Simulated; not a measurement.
CrB4, 5 atoms in the cell. Symmetry: Immm, No. 71, orthorhombic system. The conventional cell has a = 2.872 Å, b = 4.748 Å, c = 5.486 Å, α = 90.00°, β = 90.00°, γ = 90.00°. Cr (site symmetry mmm) is surrounded by 12 B at 2.10 to 2.22 Å. Around B (site symmetry m) lie 4 B at 1.71 to 1.85 Å. 

| Property | Result |
| --- | --- |
| Program | unnamed code |
| Task | relaxation of cell and atoms |
| Functional | BLYP |
| Potentials or basis | built-in PAW |
| Cutoff | 420 eV (not typed: the program's choice for these potentials) |
| k mesh | 8 × 8 × 8 |
| Occupations | fermi-dirac, width 0.05 eV |
| Spin | collinear spin, ferromagnetic start |
| Starting moments | [3.0, 0.0, 0.0, 0.0, 0.0] μB |

Potentials or basis: built-in PAW.

Run with:

```console
$ dft run input.yaml --threads 2 --pin off --max-ram 5632MiB --backend cpu --events-out ev --progress --plain --runs-dir out
```

Hardware: 2 threads of Arm Neoverse V1 (shared host).

Task: Estimate the wall time of this run.

Result: It took 51 s on 2 threads of Arm Neoverse V1, on a shared host, peak memory 0.39 GiB. Counts: scf iterations 76, plane waves 769, k points 95, bands 20, ion steps 9.
